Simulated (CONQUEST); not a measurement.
# SiS2 (I-42d) in CONQUEST: equation of state

Aim: energy against volume of SiS2 in PBE, for its equilibrium volume and stiffness.

All numbers are computed with CONQUEST 1.3; they aren't measurements. Logs are shortened: lines on timing, memory, paths and dates and some standing lists are left out, and cuts for length are marked.

### Step 1. The structure

The structure is tetragonal, space group I-42d (No. 122). Conventional cell: a = 5.559 Å, b = 5.559 Å, c = 8.674 Å, α = 90.00°, β = 90.00°, γ = 90.00°. Around S (site symmetry 2) lie 2 Si at 2.14 Å. Si (site symmetry -4) is surrounded by 4 S at 2.14 Å.

The cell comes from a database or a generator and needn't be the stable form of this composition.

### Step 2. Equation of state, PBE, 21.00 Å³/atom (volume scaled by 0.94)

Input file Conquest_input:

```
IO.Title SiS2
IO.Coordinates coords.dat
IO.FractionalAtomicCoords T
IO.Iprint 2
IO.Iprint_init 1
General.NumberOfSpecies 2
General.PseudopotentialType hamann
AtomMove.TypeOfRun static
AtomMove.FullStress T
Grid.PointsAlongX 60
Grid.PointsAlongY 60
Grid.PointsAlongZ 96
DM.SolutionMethod diagon
Diag.MPMesh T
Diag.GammaCentred T
Diag.MPMeshX 5
Diag.MPMeshY 5
Diag.MPMeshZ 3
Diag.kT 0.00183747
minE.SCTolerance 1e-6
SC.MaxIters 100
IO.AtomChargeOutput T
%block ChemicalSpeciesLabel
1 32.070 S
2 28.090 Si
%endblock
```

Input file coords.dat:

```
   10.2909644924     0.0000000000     0.0000000000
    0.0000000000    10.2909644924     0.0000000000
    0.0000000000     0.0000000000    16.0567959304
12
  0.2500000000   0.2829888700   0.3750000000 1 T T T
  0.7500000000   0.7829888700   0.8750000000 1 T T T
  0.2829888700   0.7500000000   0.6250000000 1 T T T
  0.7829888700   0.2500000000   0.1250000000 1 T T T
  0.2170111300   0.7500000000   0.1250000000 1 T T T
  0.7170111300   0.2500000000   0.6250000000 1 T T T
  0.2500000000   0.2170111300   0.8750000000 1 T T T
  0.7500000000   0.7170111300   0.3750000000 1 T T T
  0.0000000000   0.0000000000   0.0000000000 2 T T T
  0.5000000000   0.5000000000   0.5000000000 2 T T T
  0.0000000000   0.5000000000   0.2500000000 2 T T T
  0.5000000000   0.0000000000   0.7500000000 2 T T T
```

Potentials or basis: PseudoDojo NC PBE, DZP, grid of 60 × 60 × 96 points.

Launch:

```bash
$ OMP_NUM_THREADS=1 Conquest
```

What it wrote:

```text
Simulation cell dimensions:    10.2910 a0 x    10.2910 a0 x    16.0568 a0

      Atomic coordinates (a0)
         Atom         X         Y         Z  Species
            1    2.5727    2.9122    6.0213        1
            2    7.7182    8.0577   14.0497        1
            3    2.9122    7.7182   10.0355        1
            4    8.0577    2.5727    2.0071        1
            5    2.2333    7.7182    2.0071        1
            6    7.3787    2.5727   10.0355        1
            7    2.5727    2.2333   14.0497        1
            8    7.7182    7.3787    6.0213        1
            9    0.0000    0.0000    0.0000        2
           10    5.1455    5.1455    8.0284        2
           11    0.0000    5.1455    4.0142        2
           12    5.1455    0.0000   12.0426        2

         Monkhorst-Pack mesh:   5 x   5 x   3 gamma-centred
        This calculation includes non-local pseudopotentials,
         with a maximum core radius of      7.12043063

    Job title: SiS2
    Job to be run: static calculation

[... 5 lines left out ...]
      Using Fermi-Dirac smearing

    Integration grid size:     60 x   60 x   96

    Integration grid spacing:  0.172 a0 x 0.172 a0 x 0.167 a0

    Number of species:  2
    --------------------------------------------------------
    |   #  mass (au)  Charge (e)  SF Rad (a0)  NSF  Label  |
    --------------------------------------------------------
    |   1     32.070       6.000        6.346   13  S      |
    |   2     28.090       4.000        7.375   13  Si     |
    --------------------------------------------------------
          SCF tolerance:                 0.00000100
          SCF iterations:               100

    The functional used will be GGA PBE96

           radial cut-off to be used is taken to be max PAO cut-off radius for this species:    6.083497

           greatest ang. mom. for making density from PAOs:  2

           radial cut-off to be used is taken to be max PAO cut-off radius for this species:    7.120431

           greatest ang. mom. for making density from PAOs:  2
    Minimum blocs/proc is     5400. Maximum blocs/proc is     5400
    set_atom_dens: In set_atomic_density, electrons :      64.000000000000
 matrix_size & matrix_size_padH =          156         156

    Screened ion int: energy:     -76.037377269702 Ha

    new_SC_potl: Starting.  Tolerance:  0.10000E-05

    PulayMixSC: Starting Pulay mixing, A_up =  0.500 A_dn =  0.500
    PulayMixSC: Spin non-polarised calculation.
          Harris-Foulkes Energy            :      -105.421696813493782 Ha
          (TS=0 as O(N) or entropic contribution is negligible)
          DFT Total Energy                 :      -105.336380726988594 Ha
          Total number of electrons        :        63.999999999999140
    PulayMixSC: Pulay iteration     1 residual:              0.26484E-02
          Harris-Foulkes Energy            :      -105.380310037446947 Ha
          (TS=0 as O(N) or entropic contribution is negligible)
          DFT Total Energy                 :      -105.375778919248262 Ha
          Total number of electrons        :        64.000047598069116
    PulayMixSC: Pulay iteration     2 residual:              0.10728E-02
          Harris-Foulkes Energy            :      -105.378357438946296 Ha
          (TS=0 as O(N) or entropic contribution is negligible)
          DFT Total Energy                 :      -105.377439674270022 Ha
          Total number of electrons        :        64.000077825400325
    PulayMixSC: Pulay iteration     3 residual:              0.43527E-03
          Harris-Foulkes Energy            :      -105.377960557910413 Ha
          (TS=0 as O(N) or entropic contribution is negligible)
          DFT Total Energy                 :      -105.377886352020468 Ha
          Total number of electrons        :        64.000095684173843
    PulayMixSC: Pulay iteration     4 residual:              0.76340E-04
          Harris-Foulkes Energy            :      -105.377932027090509 Ha
          (TS=0 as O(N) or entropic contribution is negligible)
          DFT Total Energy                 :      -105.377931741018898 Ha
          Total number of electrons        :        64.000098785363690
    PulayMixSC: Pulay iteration     5 residual:              0.10099E-04
          Harris-Foulkes Energy            :      -105.377931831680769 Ha
          (TS=0 as O(N) or entropic contribution is negligible)
          DFT Total Energy                 :      -105.377931828991223 Ha
          Total number of electrons        :        64.000099098921964
    PulayMixSC: Pulay iteration     6 residual:              0.64986E-06
    PulayMixSC: Reached SCF tolerance of  0.64986E-06 after      6 iterations
      | Number of electrons      =        64.000099
      |* band energy as 2Tr[K.H] =       -27.846135796559757 Ha
      |  screened ion-ion energy =       -76.037377269702205 Ha
      |  Ha correction           =        -0.747882476480099 Ha
      |  XC correction           =        -0.746530237096422 Ha
      |* Harris-Foulkes energy   =      -105.377931831680769 Ha
      |* DFT total energy        =      -105.377931828991223 Ha
      |  estimated accuracy      =        -0.000000002689546 Ha

    force: Forces on atoms (Ha/a0)
    force:  Atom   X              Y              Z
    force:     1  -0.0000000000  -0.0255568974   0.0000000000
    force:     2  -0.0000000000  -0.0255568974   0.0000000000
    force:     3  -0.0255568974   0.0000000000  -0.0000000000
    force:     4  -0.0255568974   0.0000000000   0.0000000000
    force:     5   0.0255568974  -0.0000000000  -0.0000000000
    force:     6   0.0255568974   0.0000000000   0.0000000000
    force:     7   0.0000000000   0.0255568974  -0.0000000000
    force:     8  -0.0000000000   0.0255568974   0.0000000000
    force:     9  -0.0000000000   0.0000000000  -0.0000000000
    force:    10   0.0000000000   0.0000000000  -0.0000000000
    force:    11  -0.0000000000  -0.0000000000   0.0000000000
    force:    12   0.0000000000   0.0000000000   0.0000000000

    force: Maximum force :        0.02555690(Ha/a0) on atom         3 in x direction
    force: Force Residual:        0.02086712 Ha/a0
    force: Total stress:         -9.68245206     0.00000000     0.00000000 GPa
                             0.00000000    -9.68245206     0.00000000
                             0.00000000     0.00000000    -7.33236030
    force: Average pressure:      8.89908814 GPa

    force: Finished force
    get_E_and_F: Change in energy during last step of electronic optimisation:  0.19541E-06

    BIBLIOGRAPHY: Please consider citing the following references in the conquest.bib file

    CONQUEST:         Bowler2002pt, Miyazaki2004, Nakata2020
    Basis:            Bowler2019
    DM:               Bowler:2006xr
    Pseudopotentials: Hamann2013, Bowler2019
    XC functional:    Perdew1996
```

Wall time 68 s (1 thread of Intel Xeon Platinum 8488C (Sapphire Rapids), shared host); peak memory 1.6 GiB.

Results:

| Property | Result |
| --- | --- |
| Free energy | -2867.4796 eV |
| Pressure | 8.9 GPa |
| Largest force | 1.314 eV/Å |
| Band gap on the k mesh | 3.06 eV |
| Mulliken charges | S -0.16; Si +0.33 e |

Caveat: Mulliken charges move with the basis; an odd mesh through Γ misses points on the zone boundary, where band edges often lie; the basis of atomic orbitals isn't converged, which shifts pressures, moduli and gaps; forces of over 1 eV/Å show positions far from the minimum, so gaps and moduli don't describe the material at rest.

### Step 3. Equation of state, PBE, 21.45 Å³/atom (volume scaled by 0.96)

Conquest_input is that of step 2.

Edit coords.dat of step 2 so:

```diff
@@ -1,4 +1,4 @@
-   10.2909644924     0.0000000000     0.0000000000
-    0.0000000000    10.2909644924     0.0000000000
-    0.0000000000     0.0000000000    16.0567959304
+   10.3634384611     0.0000000000     0.0000000000
+    0.0000000000    10.3634384611     0.0000000000
+    0.0000000000     0.0000000000    16.1698756838
 12
```

Potentials or basis: PseudoDojo NC PBE, DZP, grid of 60 × 60 × 96 points.

Launch:

```bash
$ OMP_NUM_THREADS=1 Conquest
```

Wall time 66 s (1 thread of Intel Xeon Platinum 8488C (Sapphire Rapids), shared host); peak memory 1.6 GiB.

It converged, with:

```
Free energy            : -2867.7401 eV
Pressure               : 6.7 GPa
Largest force          : 1.034 eV/Å
Band gap on the k mesh : 3.10 eV
Mulliken charges       : S -0.17; Si +0.34 e
```

Caveat: Mulliken charges move with the basis; an odd mesh through Γ misses points on the zone boundary, where band edges often lie; the basis of atomic orbitals isn't converged, which shifts pressures, moduli and gaps; forces of over 1 eV/Å show positions far from the minimum, so gaps and moduli don't describe the material at rest.

### Step 4. Equation of state, PBE, 21.89 Å³/atom (volume scaled by 0.98)

Conquest_input is that of step 3.

Edit coords.dat of step 3 so:

```diff
@@ -1,4 +1,4 @@
-   10.3634384611     0.0000000000     0.0000000000
-    0.0000000000    10.3634384611     0.0000000000
-    0.0000000000     0.0000000000    16.1698756838
+   10.4349127091     0.0000000000     0.0000000000
+    0.0000000000    10.4349127091     0.0000000000
+    0.0000000000     0.0000000000    16.2813955918
 12
```

Launch:

```bash
$ OMP_NUM_THREADS=1 Conquest
```

Run time: 58 s. Hardware: 1 thread of Intel Xeon Platinum 8488C (Sapphire Rapids), shared host; peak memory 1.5 GiB.

Results (log left out):

* Free energy: -2867.9300 eV
* Pressure: 4.6 GPa
* Largest force: 0.770 eV/Å
* Band gap on the k mesh: 3.13 eV
* Mulliken charges: S -0.18; Si +0.35 e

Caveat: Mulliken charges move with the basis; an odd mesh through Γ misses points on the zone boundary, where band edges often lie; the basis of atomic orbitals isn't converged, which shifts pressures, moduli and gaps.

(Continued in part 2 of 2.)
